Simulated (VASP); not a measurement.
# CaF₂: relaxation with set parts of the cell free, by free to move

CaF₂, P1 (no. 1), 12 atoms in the cell. PBE, constrained relaxation; PAW potentials Ca_sv, F (PBE set).

| Free to move | Volume (Å³/atom) | Pressure in a fresh run at the final cell (GPa) | Pressure printed at the end of the relaxation (GPa) | Ionic steps, all stages | Electronic steps, all stages | Time (s) |
|---|---|---|---|---|---|---|
| atoms | 13.799 | 1.12 | 1.12 | 14 | 126 | 183 |
| atoms, shape and volume | 13.991 | 0.00 | 0.00 | 21 | 168 | 246 |
| atoms and shape at fixed volume | 13.799 | 1.12 | 1.12 | 19 | 147 | 221 |
| shape alone | 13.799 | 1.50 | 1.50 | 9 | 79 | 117 |
| shape and volume | 14.058 | -0.01 | -0.03 | 14 | 118 | 170 |
| volume alone | 14.084 | -0.01 | -0.01 | 5 | 58 | 85 |
| atoms and volume | 13.995 | -0.02 | -0.02 | 16 | 149 | 214 |
| atoms and the z components of the lattice | 13.913 | 0.45 | 0.45 | 14 | 129 | 191 |
| atoms and the x and y components of the lattice | 13.949 | 0.24 | 0.24 | 15 | 142 | 210 |
| atoms and the y and z components of the lattice | 13.935 | 0.32 | 0.32 | 16 | 146 | 220 |

Limits: the start was distorted on purpose (random strain, atoms moved at random), so the space group given is the start's and not the crystal's.

## Input of the first row

INCAR.step1:
```
SYSTEM = CaF2
PREC     = Accurate       ! precision mode
ENCUT    = 550            ! plane-wave cutoff, eV
EDIFF    = 1E-6           ! SCF threshold, eV
ISMEAR   = 0              ! smearing method
SIGMA    = 0.05           ! smearing width, eV
LREAL    = .False.        ! projectors in reciprocal space
LASPH    = .True.         ! aspherical terms in the spheres
NELM     = 100            ! most SCF steps
ALGO     = Normal         ! electronic algorithm
LWAVE    = .False.        ! write WAVECAR
LCHARG   = .False.        ! write CHGCAR
IBRION   = 2              ! ionic algorithm
NSW      = 80             ! ionic steps
ISIF     = 2              ! what is computed and relaxed
EDIFFG   = -0.01          ! ionic threshold
POTIM    = 0.5            ! step
ISYM     = 0            
KPAR     = 8             
```

INCAR.step3, as INCAR.step1 but for:
```
- IBRION = 2
- NSW = 80
- EDIFFG = -0.01
- POTIM = 0.5
+ NSW = 0
```

KPOINTS:
```
k-points
0
Gamma
  3 3 3
```

POSCAR.step1:
```
CaF2
1.0
    5.4808760000     -0.0131510000     -0.0056400000
   -0.0131510000      5.5114510000      0.0280610000
   -0.0056400000      0.0280610000      5.4819130000
Ca F
4 8
Direct
    0.0038870000      0.0061660000      0.0012040000
   -0.0100560000      0.5068740000      0.5021850000
    0.4964240000      0.0041320000      0.5014930000
    0.5034510000      0.4994580000      0.0030330000
    0.2447370000      0.2478410000      0.7443330000
    0.2560280000      0.7495540000      0.7459370000
    0.2443520000      0.7470430000      0.2484790000
    0.2486340000      0.2601610000      0.2569230000
    0.7280380000      0.2332440000      0.2469320000
    0.7473940000      0.7510250000      0.2502480000
    0.7688730000      0.7398150000      0.7452170000
    0.7682380000      0.2546870000      0.7540170000
```

POSCAR.step3:
```
CaF2
1.0
    5.4808760000     -0.0131510000     -0.0056400000
   -0.0131510000      5.5114510000      0.0280610000
   -0.0056400000      0.0280610000      5.4819130000
Ca F
4 8
Direct
    0.0000347829      0.0000011209      0.0000299228
    0.0001225255      0.5000170099      0.4999240915
    0.4999200388      0.9999885750      0.5001282828
    0.4999789455      0.5000711512      0.9999148446
    0.2507633797      0.2491302191      0.7497897470
    0.2491605857      0.7492963792      0.7502056836
    0.2507518889      0.7505354157      0.2496481383
    0.2492423273      0.2508389669      0.2504860180
    0.7507226444      0.2492571229      0.2494116359
    0.7495612383      0.7494809857      0.2505360745
    0.7503322809      0.7506182670      0.7499521633
    0.7494093620      0.2507647866      0.7499743980
```

Commands (each step's output is kept before the next begins):
```
cat potpaw_PBE.64/Ca_sv/POTCAR potpaw_PBE.64/F/POTCAR > POTCAR
cp INCAR.step1 INCAR
cp POSCAR.step1 POSCAR
mpirun -np 8 vasp_std > vasp.out
cp CONTCAR POSCAR
mpirun -np 8 vasp_std > vasp.out
cp CONTCAR POSCAR
cp INCAR.step3 INCAR
cp POSCAR.step3 POSCAR
mpirun -np 8 vasp_std > vasp.out
```

Changes of the last row against the first:
```
(steps 1 and 2)
- ISIF = 2
+ ISIF = 3
+ LATTICE_CONSTRAINTS = .FALSE. .TRUE. .TRUE.
```

VASP 6.6.1 took 183 s on 8 cores (AMD EPYC 7R13 (Zen 3)), a shared host.
